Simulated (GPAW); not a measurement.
Runs of GPAW 26.7.0 on TlCl. The structure is cubic, space group Pm-3m (No. 221). Conventional cell: a = 3.834 Å, b = 3.834 Å, c = 3.834 Å, α = 90.00°, β = 90.00°, γ = 90.00°. Tl (site symmetry m-3m) is surrounded by 8 Cl at 3.32 Å. Cl (site symmetry m-3m) is surrounded by 8 Tl at 3.32 Å. 

```tsv
task	level	potentials or basis	spin	k mesh	cutoff (eV)	hybrids on these orbitals	symmetry	oneshot functional	band path	band points	mesh quality	gap on the mesh (eV)	pressure (GPa)
one-shot levels of the hybrid HSE06	PBE	GPAW PAW data sets (gpaw-data 1.2.1), pw	off	3 × 3 × 3	500	["HSE06", "B3LYP", "HSE03"]	point_group=False	HSE06	-	-	coarse	(b)	0.7
band structure	vdW-DF2	GPAW PAW data sets (gpaw-data 1.2.1), pw	SOC, no magnetisation	6 × 6 × 6	600	-	-	-	GXMGRX,MR	100	not flagged	1.46	-
band structure	RPBE	the program's PAW data sets (release 1.2.1) made for this functional, pw	SOC, no magnetisation	6 × 6 × 6	600	-	-	-	GXMGRX,MR	80	not flagged	1.54	3.4
single point	TB-mBJ	GPAW PAW data sets for LDA (gpaw-data 1.2.1), pw	off	6 × 6 × 6	600	-	-	-	-	-	not flagged	3.04	-
one-shot levels of the hybrid HSE06	LDA	the program's PAW data sets (release 1.2.1) made for this functional, pw	off	3 × 3 × 3	500	["HSE06", "PBE0", "B3LYP"]	point_group=False	HSE06	-	-	coarse	(a)	-3.8
```

Alike in all rows: cell as given; smearing fermi-dirac 0.05 eV.

Problem. Estimate the missing entries.

Solution. (a) 3.79; (b) 3.94.

Caveats: some runs use coarse meshes; spin-orbit coupling is left out, which as a rule narrows the gap of such compounds by several tenths of an eV (some runs); the cutoff is short for stress and forces, so pressures can be off by a GPa or more (some runs); energy and the plain gap are those of the semilocal run (some runs); the hybrids' values are one shot on its orbitals and mesh (some runs); an odd mesh through Γ misses points on the zone boundary, where band edges often lie (some runs); spin-orbit coupling was added after a scalar SCF, so levels and gaps hold it while energy, forces, pressure and moments don't (some runs); this program's spin-orbit splittings come out too wide for heavy elements (some runs).

A k mesh can miss the band edges, and rows without SOC leave out spin-orbit coupling on Tl.

Time and hardware: 5 timed runs behind this (inputs of 2 atoms) took 49 s to 1.8 min of wall time each (median 82 s), on one thread of AMD EPYC 7R43 (Zen 3). For example: RPBE band structure, 49 s; vdW-DF2 band structure, 73 s; TB-mBJ single point, 82 s. This isn't a like-for-like benchmark. The hosts were shared with other jobs, which can slow a run.
